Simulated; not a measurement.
Crystal: SnAs.

```
Sn As
1.0
     0.00000    2.84050    2.84050
     2.84050    0.00000    2.84050
     2.84050    2.84050    0.00000
Sn As
1 1
Direct
  0.00000 0.00000 0.00000
  0.50000 0.50000 0.50000
```

Base run:

```yaml
Program: an electronic-structure code
Functional: PBE
Potentials_or_basis: built-in PAW
Cutoff: "420 eV (not typed: the program's choice for these potentials)"
k_mesh: 6 × 6 × 6
Occupations: fermi-dirac, width 0.05 eV
Spin: spin-orbit coupling, no magnetisation
```

Its results: band gap on the k mesh none (metal or under the smearing width); pressure 4.5 GPa.

Problem. After a change of settings the same cell gave: band gap on the k mesh none (metal or under the smearing width); pressure -0.6 GPa. Which change was it?
A. functional from PBE to PBEsol
B. functional from PBE to LDA
C. k mesh from 6 × 6 × 6 to 8 × 8 × 8; spin from spin-orbit coupling, no magnetisation to no spin polarisation; potential files from those of the base run to others of the same set

Solution. B.

LDA binds more tightly than PBE, so the same cell stands under less pressure.

Caveats: the PAW data sets come from PBE, with cores solved anew for the run's functional, which leaves a small shift of forces and pressure (some runs).

Timing: 4 timed runs behind this (inputs of 2 atoms) needed 2.4 to 24 s of wall time each, on 2 threads of Arm Neoverse V1. For example: PBE band structure, 2.4 s; PBEsol band structure with spin-orbit coupling, 24 s. The times give a sense of scale, and aren't a controlled comparison. The hosts were shared with other jobs. The program was a development build.
